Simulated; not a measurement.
LaI2:

```
CELL_PARAMETERS angstrom
-1.96100 1.96100 6.98500
1.96100 -1.96100 6.98500
1.96100 1.96100 -6.98500
ATOMIC_POSITIONS crystal
La 0.00000 0.00000 0.00000
I 0.63500 0.63500 0.00000
I 0.36500 0.36500 0.00000
```

```yaml
Program: an electronic-structure code
Task: relaxation of cell and atoms
Functional: LDA
Potentials_or_basis: built-in PAW
Cutoff: "420 eV (not typed: the program's choice for these potentials)"
k_mesh: 10 × 10 × 10
Occupations: fermi-dirac, width 0.05 eV
Spin: no spin polarisation
Hubbard_terms: La f U = 5 eV
```

At the start: volume 35.81 Å³/atom.

Q: Where does the relaxation end?

A: It ends after 6 steps and the volume is 34.10 Å³/atom (-4.8 %); space group I4/mmm (No. 139, to 0.05 Å).

The path:
```tsv
step	energy change (eV)	largest force (eV/Å)	volume (Å³)
1	0.0000	0.1581	107.44
2	-0.0245	0.1070	102.72
3	-0.0267	0.0303	102.49
4	-0.0272	0.0047	102.53
5	-0.0273	0.0019	102.29
6	-0.0265	0.0019	102.29
```

Final structure:
```
CELL_PARAMETERS angstrom
-1.93153 1.93153 6.85463
1.93153 -1.93153 6.85463
1.93153 1.93153 -6.85463
ATOMIC_POSITIONS crystal
La 0.00000 0.00000 0.00000
I 0.63631 0.63631 0.00000
I 0.36369 0.36369 0.00000
```

Caveat: the magnetic or orbital state may not be the lowest; the plane-wave basis is chosen anew once the cell has moved, so the energies of steps on either side of that aren't comparable; an odd number of electrons without spin polarisation forces a metal; a magnetic or distorted state may lie lower; U without spin polarisation on a metal has little footing; the PAW data sets come from PBE, with cores solved anew for the run's functional, which leaves a small shift of forces and pressure.

Timing: the LDA+U cell relaxation behind this (3 atoms in its input) took 84 s (wall time) on 2 threads of Arm Neoverse V1, with a peak memory of 0.79 GiB. The command was `dft run input.yaml --threads 2 --pin off --max-ram 5632MiB --backend cpu --events-out ev --progress --plain --runs-dir out`. The host was shared with other jobs. The program was a development build.
